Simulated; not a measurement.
Runs of the program on SrNbO3. It takes space group Pm-3m (No. 221, cubic). Conventional cell: a = 4.070 Å, b = 4.070 Å, c = 4.070 Å, α = 90.00°, β = 90.00°, γ = 90.00°. Nb (site symmetry m-3m) has 6 O at 2.03 Å as nearest neighbours. Around Sr (site symmetry m-3m) lie 12 O at 2.88 Å. O (site symmetry 4/mmm) is surrounded by 2 Nb at 2.03 Å. The cell comes from a database or a generator and needn't be the stable form of this composition.

```csv
task,level,cutoff (eV),basis error allowed,pressure (GPa),V0 of scaled cells (Å³/atom),B0 (GPa)
band structure,r2SCAN,350,0.002 eV/atom,(a),-,-
band structure,PBEsol,349,0.002 eV/atom,-6.8,-,-
band structure,LDA,349,0.002 eV/atom,-11.2,-,-
single point,PBEsol,377,0.001 eV/atom,-6.8,-,-
equation of state,PBEsol,-,0.001 eV/atom,-,12.96,189
equation of state,PBEsol,-,0.002 eV/atom,-,12.96,189
```

Alike in all rows: potentials or basis all-electron LAPW, scalar-relativistic; no spin polarisation; cell as given; k mesh 7 × 7 × 7; smearing fermi-dirac 0.05 eV.

**Question.** Fill in the values left out.

**Answer.** (a) -4.5.

Caveats: an odd number of electrons without spin polarisation forces a metal (some runs); a magnetic or distorted state may lie lower (some runs).

Not every run made on this cell is shown here.

Wall time of the runs with 5 atoms in the input: PBEsol single point, 11 s; LDA band structure, 16 s; PBEsol band structure, 17 s; r2SCAN band structure, 18 s; PBEsol equation of state (2 runs), 34 to 80 s each. They ran on 4 threads of various Arm Neoverse and Intel Xeon processors. Each time covers all that its run computed. The hosts were shared, so the times are rough. The program was a development build.
